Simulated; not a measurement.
# AgAu (R-3m): notebook

One crystal, AgAu, is run at these levels: PBEsol; tasks: single point, relaxation of cell and atoms.

Program: an electronic-structure code. These are calculated values, not measurements. Logs are shortened: lines on timing, memory, paths and dates and some standing lists are left out, and cuts for length are marked.

## 1. The crystal as given

It takes space group R-3m (No. 166, trigonal). The conventional cell has a = 2.915 Å, b = 2.915 Å, c = 14.192 Å, α = 90.00°, β = 90.00°, γ = 120.00°. Au (site symmetry -3m) has 6 Ag at 2.90 Å and 6 Au at 2.92 Å as nearest neighbours. Around Ag (site symmetry -3m) lie 6 Au at 2.90 Å and 6 Ag at 2.92 Å.

The cell comes from a database or a generator and needn't be the stable form of this composition.

## 2. Single point, PBEsol (strain_z_fixed_volume = 0)

input.yaml

```yaml
crystal:
  lattice:
    - [1.4575878671, 0.8415387474, 4.7306410783]
    - [-1.4575878671, 0.8415387474, 4.7306410783]
    - [0.0, -1.6830774949, 4.7306410783]
  atoms:
    - { symbol: Au, position: [0.5, 0.5, 0.5] }
    - { symbol: Ag, position: [0.0, 0.0, 0.0] }
kpoints:
  mp_grid: { grid: [11, 11, 11] }
scf:
  occupations: { method: fermi_dirac, width: 0.05 }
hamiltonian:
  xc: pbesol
  pseudopotentials: { kind: all_electron, lapw: { basis_error: 0.001 } }
output:
  forces: true
  stress: true
  eigenvalues: true
```

Potentials or basis: all-electron LAPW, scalar-relativistic.

On the command line:

```bash
$ dft run input.yaml --threads 1 --pin off --max-ram 3072MiB --backend cpu --events-out ev --progress --plain --runs-dir out
```

Output:

```text
Warning: RAYON_NUM_THREADS=1 ignored (pool sized by the plan → 1); use --threads N
LAPW: plane waves up to 7.970 Å⁻¹, error target 1.0e-3 eV per atom; small_component_spin mean_spin; Ag in spheres of 1.445 Å, 19 of its electrons in bands, Dirac shells []; Au in spheres of 1.458 Å, 43 of its electrons in bands, Dirac shells [] (how accurate: hamiltonian.pseudopotentials.lapw.basis_error, Limitations)
Engine: dft, x86_64-unknown-linux-gnu
Pseudopotentials: kind: all_electron
Pseudopotential: Au, LAPW, valence charge 43, lapw/all_electron/scalar/gaussian/Au, Koelling and Harmon's equation, gaussian nucleus
Pseudopotential: Ag, LAPW, valence charge 19, lapw/all_electron/scalar/gaussian/Ag, Koelling and Harmon's equation, gaussian nucleus
Functional definition: PBEsol
  exchange = pbesol_x
  correlation = pbesol_c
Crystal: 2 atoms, lattice volume = 34.816 Å³
Basis set: ecut = 242.0113371852852 eV, 325 PW (Γ), FFT grids on a1−a3, a2−a3, a3, exchange–correlation at level 2
Bands: 38, of which v1, the nominal top of the filled ones, is band 31 counted from 1 (30 counted from 0)
Symmetry: 12 space group operations
Space group: R-3m (ITA 166), of the structure as read, at distance tolerance 3.3e-5 Å
k-points: 146 of 1331
Non-local potential: Au, projectors of the file, none
Non-local potential: Ag, projectors of the file, none
Initial density: superposition of atomic densities (chi_scale 0.1, normalization cell, long waves kept (reshape's long-wave potential 0.02 eV rms))
Initial wavefunctions: plane waves of lowest kinetic energy (no species holds an atomic orbital)
Functional: x = pbesol(κ = 0.804, μ = 0.12345679012345678), c = pbesol(β = 0.046)
iter 1 solved again at ethr=1.97e-4 eV; its pass at ethr=1.00e-1 eV (dr2=1.22e-1 eV) is discarded
SCF iter   1: F=—  HF=-661671.366865 eV  |F-HF|=—  |Δ(HF+E_count)|=         —  Δρ=2.32e-2  dr2=1.23e-1  ethr=1.97e-4  ⟨swp⟩=3.0  Hψ=36130  notcnv=0
preconditioner: auto → LDOS  [metal: Δε(μ)=0.006 eV  Ē_g=13.497 eV  σ=0.050 eV  W_gap=0.03  n_scr=16 (ndim 8)  ℏωp=29.5 eV  f_vac=0.012  D(μ)=0.53/eV (n_scr^D=2)  β→1.0]
SCF iter   2: F=—  HF=-661671.870914 eV  |F-HF|=—  |Δ(HF+E_count)|=   5.04e-1  Δρ=8.95e-3  dr2=1.52e-2  ethr=1.97e-4  ⟨swp⟩=3.0  Hψ=18739  notcnv=0
preconditioner: auto → Kerker (q_TF=auto, 3.004 Å⁻¹)  [metal: Δε(μ)=0.074 eV  Ē_g=14.723 eV  σ=0.050 eV  W_gap=0.35  n_scr=16 (ndim 8)  ℏωp=29.5 eV  f_vac=0.001  D(μ)=0.28/eV (n_scr^D=0)  β→0.5]
SCF iter   3: F=—  HF=-661670.803282 eV  |F-HF|=—  |Δ(HF+E_count)|=    1.07e0  Δρ=3.47e-3  dr2=3.04e-3  ethr=2.45e-5  ⟨swp⟩=3.0  Hψ=18580  notcnv=0
SCF iter   4: F=—  HF=-661670.772873 eV  |F-HF|=—  |Δ(HF+E_count)|=   3.04e-2  Δρ=3.68e-3  dr2=4.60e-3  ethr=4.91e-6  ⟨swp⟩=3.0  Hψ=16651  notcnv=0
SCF iter   5: F=—  HF=-661670.772107 eV  |F-HF|=—  |Δ(HF+E_count)|=   7.66e-4  Δρ=2.04e-3  dr2=1.52e-3  ethr=4.91e-6  ⟨swp⟩=2.0  Hψ=15907  notcnv=0
SCF iter   6: F=—  HF=-661670.772293 eV  |F-HF|=—  |Δ(HF+E_count)|=   1.86e-4  Δρ=9.73e-4  dr2=4.27e-4  ethr=2.45e-6  ⟨swp⟩=2.0  Hψ=15599  notcnv=0
iter 7 solved again at ethr=3.49e-8 eV; its pass at ethr=6.88e-7 eV (dr2=2.16e-5 eV) is discarded
SCF iter   7: F=—  HF=-661670.772351 eV  |F-HF|=—  |Δ(HF+E_count)|=   5.81e-5  Δρ=2.55e-4  dr2=2.16e-5  ethr=3.49e-8  ⟨swp⟩=2.0  Hψ=27225  notcnv=0
SCF iter   8: F=—  HF=-661670.772351 eV  |F-HF|=—  |Δ(HF+E_count)|=   4.68e-7  Δρ=7.44e-5  dr2=1.43e-6  ethr=3.48e-8  ⟨swp⟩=2.0  Hψ=15949  notcnv=0
SCF iter   9: F=—  HF=-661670.772351 eV  |F-HF|=—  |Δ(HF+E_count)|=   3.71e-8  Δρ=1.65e-5  dr2=1.63e-7  ethr=2.30e-9  ⟨swp⟩=2.0  Hψ=15949  notcnv=0
SCF iter  10: F=-661670.772351 eV  HF=-661670.772351 eV  |F-HF|=7.42e-8  |Δ(HF+E_count)|=   1.09e-8  Δρ=6.66e-6  dr2=5.09e-8  ethr=2.64e-10  ⟨swp⟩=2.0  Hψ=15949  notcnv=0
SCF 1 converged in 10 iterations: F = -661670.772351 eV  dr2 = 5.09e-8
SCF converged after 10 iterations
Free energy (F): -661670.772351 eV
Harris-Foulkes:  -661670.772351 eV  (|F-HF|=7.42e-8)
Internal energy: -661670.769427 eV  (E = F + TS)
E sigma→0 (E₀):  -661670.770889 eV
Entropy (-TS):   -0.002924 eV (-1.462 meV/atom)
Fermi energy:    21.253022 eV
--- Per-component energies (eV) ---
  E_band       = -4167.315910
  E_kinetic    = 740463.312727
  E_xc         = -13768.279989
  E_electrostatic = -1388365.802166  (all electrons and nuclei)
  E_smearing   = -0.002924  (= −TS)
  E_closure    = 0.000000  (closes the sum)
  E_atoms      = -661663.464635  (free atoms, spherical and without spin; not in F)
  Σ components = -661670.772351   (vs F -661670.772351, Δ=0.00e0)
  Basis errors (estimates in eV, not in F): energy 1.9e-4 per atom: plane waves 1.7e-4 (1.2e-4 summed), levels above the bands 1.2e-137, relativity 1.1e-8, radial functions 2.3e-5, core shells 4.8e-7; eigenvalues (radial functions only) 3.5e-6; not estimated: angular momenta, meshes, grids; target (lapw.basis_error) 1.0e-3; muffin-tin radii Ag 1.445 Å, Au 1.458 Å
--- Forces (eV/Å), atoms counted from 1 ---
  atom   1  Au     0.00000000     0.00000000    -0.00000000
  atom   2  Ag    -0.00000000     0.00000000     0.00000000
  max |Σ_I F_I| component: 1.14e-30 eV/Å
--- Stress (GPa, compression-positive) ---
       -5.440227      -0.000000       0.000000
       -0.000000      -5.440227      -0.000000
        0.000000      -0.000000      -3.385972
  P = ⅓ Tr σ = -4.7555 GPa (-47.555 kbar)
--- Band table (eV; the first three rows and the last of 146) ---
  k-point 0: bands = ["-301.3157", "-301.3000", "-301.3000", "-301.2868", "-301.2868", "-84.2057", "-70.5627", "-57.2755", "-57.2676", "-57.2676", "-57.2535", "-57.2535", "-57.2497", "-57.2492", "-35.6116", "-35.5174", "-35.5174", "-34.0451", "-34.0164", "-34.0164", "12.3599", "14.6568", "16.5041", "16.5041", "16.6136", "16.6136", "16.6248", "17.7971", "17.7971", "18.8881", "18.8881", "20.5856", "24.5703", "35.5266", "36.3776", "38.3311", "38.3311", "39.9407"]
  k-point 1: bands = ["-301.3157", "-301.3000", "-301.3000", "-301.2868", "-301.2868", "-84.2052", "-70.5619", "-57.2755", "-57.2677", "-57.2676", "-57.2535", "-57.2535", "-57.2498", "-57.2492", "-35.6099", "-35.5293", "-35.5204", "-34.0445", "-34.0255", "-34.0187", "12.6107", "14.8237", "16.4227", "16.5102", "16.6054", "16.7045", "16.7232", "17.6981", "17.8385", "18.2653", "18.8308", "21.3944", "24.6656", "35.4872", "36.4856", "37.1093", "37.9295", "38.6781"]
  k-point 2: bands = ["-301.3157", "-301.3000", "-301.3000", "-301.2868", "-301.2868", "-84.2037", "-70.5597", "-57.2755", "-57.2677", "-57.2677", "-57.2535", "-57.2534", "-57.2500", "-57.2491", "-35.6052", "-35.5610", "-35.5285", "-34.0497", "-34.0428", "-34.0249", "13.3152", "15.2452", "16.2276", "16.2689", "16.8442", "16.8982", "17.0250", "17.3468", "17.5957", "18.0080", "18.6777", "22.6180", "25.1631", "33.1842", "35.9525", "36.9542", "36.9693", "37.2928"]
  k-point 145: bands = ["-301.3157", "-301.3000", "-301.3000", "-301.2868", "-301.2868", "-84.2052", "-70.5619", "-57.2755", "-57.2677", "-57.2676", "-57.2535", "-57.2535", "-57.2498", "-57.2492", "-35.6056", "-35.5293", "-35.5203", "-34.0495", "-34.0255", "-34.0189", "13.6632", "15.0132", "16.2990", "16.4240", "16.7714", "16.8099", "16.9558", "17.1144", "17.5465", "17.7629", "18.3645", "18.6177", "32.0685", "32.8390", "36.1421", "37.0984", "38.2837", "38.9707"]
```

Wall time 2.1 min (1 thread of Intel Xeon at 2.50GHz (Skylake/Cascade Lake), shared host); peak memory 0.69 GiB.

What came out:

```
Free energy            : -661670.7724 eV
Pressure               : -4.8 GPa
Band gap on the k mesh : none (metal or under the smearing width)
```

Stress tensor (GPa, compression positive):
```
-5.44  0.00  0.00
 0.00 -5.44  0.00
 0.00  0.00 -3.39
```

Levels at points of the mesh, in eV from the Fermi level:
```
           k point  band 27  band 28  band 29  band 30  band 31  band 32  band 33  band 34  band 35  band 36
(0.00, 0.00, 0.00)    -4.63    -3.46    -3.46    -2.36    -2.36    -0.67     3.32    14.27    15.12    17.08
```

## 3. Relaxation of cell and atoms, PBEsol

input.yaml, as its differences from that of step 2:

```diff
@@ -18,2 +18,5 @@
   stress: true
-  eigenvalues: true
+relax:
+  f_tol: 0.005
+  max_steps: 60
+  cell: {}
```

Potentials or basis: all-electron LAPW, scalar-relativistic.

On the command line:

```bash
$ dft run input.yaml --threads 1 --pin off --max-ram 3072MiB --backend cpu --events-out ev --progress --plain --runs-dir out
```

Wall time 7.5 min (1 thread of Intel Xeon at 2.50GHz (Skylake/Cascade Lake), shared host); peak memory 0.73 GiB.

It converged, with:

```
Free energy                            : -661670.7936 eV
Relaxed volume                         : 16.80 Å³/atom
Relaxed cell                           : a = 5.005 Å, b = 5.005 Å, c = 5.005 Å, α = 33.27°, β = 33.27°, γ = 33.27°
Space group after relaxing (to 0.05 Å) : R-3m (No. 166)
Energy gained by relaxing              : 10.7 meV/atom
Ionic steps                            : 5
Pressure after relaxing                : 0.0 GPa
```

The path:
| step | energy change (eV) | largest force (eV/Å) | volume (Å³) |
| --- | --- | --- | --- |
| 1 | 0.0000 | 0.0000 | 34.82 |
| 2 | -0.0207 | 0.0000 | 33.75 |
| 3 | -0.0213 | 0.0000 | 33.56 |
| 4 | -0.0213 | 0.0000 | 33.60 |
| 5 | -0.0213 | 0.0000 | 33.60 |

Final structure:
```cif
data_structure
_symmetry_space_group_name_H-M 'P 1'
_symmetry_Int_Tables_number 1
_cell_length_a 5.0055
_cell_length_b 5.0055
_cell_length_c 5.0055
_cell_angle_alpha 33.267
_cell_angle_beta 33.267
_cell_angle_gamma 33.267
_cell_volume 33.60
loop_
_atom_site_label
_atom_site_type_symbol
_atom_site_fract_x
_atom_site_fract_y
_atom_site_fract_z
_atom_site_occupancy
Au1 Au 0.50000 0.50000 0.50000 1
Ag1 Ag 0.00000 0.00000 0.00000 1
```

Spin-orbit coupling is left out, which matters for the levels of Au.

## 4. Relaxation of cell and atoms, PBEsol, target pressure 5 GPa, at which the enthalpy is minimised

input.yaml, as its differences from that of step 3:

```diff
@@ -21,2 +21,2 @@
   max_steps: 60
-  cell: {}
+  cell: { p_target: 5 }
```

On the command line:

```bash
$ dft run input.yaml --threads 1 --pin off --max-ram 3072MiB --backend cpu --events-out ev --progress --plain --runs-dir out
```

Run time: 7.4 min. Hardware: 1 thread of Intel Xeon at 2.50GHz (Skylake/Cascade Lake), shared host; peak memory 0.73 GiB.

Results (log left out):

- Free energy: -661670.7780 eV
- Relaxed volume: 16.28 Å³/atom
- Relaxed cell: a = 4.948 Å, b = 4.948 Å, c = 4.948 Å, α = 33.33°, β = 33.33°, γ = 33.33°
- Space group after relaxing (to 0.05 Å): R-3m (No. 166)
- Energy change on relaxing (the enthalpy is what falls): -2.9 meV/atom
- Ionic steps: 5
- Pressure after relaxing: 5.0 GPa

Step by step:
| step | energy change (eV) | largest force (eV/Å) | volume (Å³) |
| --- | --- | --- | --- |
| 1 | 0.0000 | 0.0000 | 34.82 |
| 2 | -0.0139 | 0.0000 | 32.89 |
| 3 | -0.0036 | 0.0000 | 32.50 |
| 4 | -0.0057 | 0.0000 | 32.56 |
| 5 | -0.0057 | 0.0000 | 32.56 |

Final structure:
```
CELL_PARAMETERS angstrom
1.41893 0.81922 4.66890
-1.41893 0.81922 4.66890
0.00000 -1.63844 4.66890
ATOMIC_POSITIONS crystal
Au 0.50000 0.50000 0.50000
Ag 0.00000 0.00000 0.00000
```

## 5. Relaxation of cell and atoms, PBEsol, target pressure 10 GPa, at which the enthalpy is minimised

input.yaml, as its differences from that of step 4:

```diff
@@ -21,2 +21,2 @@
   max_steps: 60
-  cell: { p_target: 5 }
+  cell: { p_target: 10 }
```

On the command line:

```bash
$ dft run input.yaml --threads 1 --pin off --max-ram 3072MiB --backend cpu --events-out ev --progress --plain --runs-dir out
```

Run time: 6.8 min. Hardware: 1 thread of Intel Xeon at 2.50GHz (Skylake/Cascade Lake), shared host; peak memory 0.73 GiB.

The run converged. Its results:

```
Free energy                                            : -661670.7383 eV
Relaxed volume                                         : 15.85 Å³/atom
Relaxed cell                                           : a = 4.900 Å, b = 4.900 Å, c = 4.900 Å, α = 33.38°, β = 33.38°, γ = 33.38°
Space group after relaxing (to 0.05 Å)                 : R-3m (No. 166)
Energy change on relaxing (the enthalpy is what falls) : +17.0 meV/atom
Ionic steps                                            : 7
Pressure after relaxing                                : 10.0 GPa
```

The path:
```tsv
step	energy change (eV)	largest force (eV/Å)	volume (Å³)
1	0.0000	0.0000	34.82
2	0.1756	0.0000	30.22
3	0.0165	0.0000	32.02
4	0.0323	0.0000	31.73
5	0.0344	0.0000	31.70
6	0.0340	0.0000	31.71
7	0.0340	0.0000	31.71
```

Final structure:
```yaml
crystal:
  lattice:
    - [1.40714, 0.81241, 4.62239]
    - [-1.40714, 0.81241, 4.62239]
    - [0.00000, -1.62483, 4.62239]
  atoms:
    - { symbol: Au, position: [0.50000, 0.50000, 0.50000] }
    - { symbol: Ag, position: [0.00000, 0.00000, 0.00000] }
```

The run has no spin-orbit coupling, so splittings on Au are missing.

## 6. Overview

```csv
task,cell,cutoff (eV),pressure (GPa)
single point,strain_z_fixed_volume = 0,242,-4.8
relaxation of cell and atoms,relaxed,-,0.0
relaxation of cell and atoms,relaxed to 5 GPa,-,5.0
relaxation of cell and atoms,relaxed to 10 GPa,-,10.0
```

Alike in all rows: level PBEsol; potentials or basis all-electron LAPW, scalar-relativistic; no spin polarisation; k mesh 11 × 11 × 11; smearing fermi-dirac 0.05 eV; basis error allowed 0.001 eV/atom.

Compare energies only between runs with the same functional and basis.
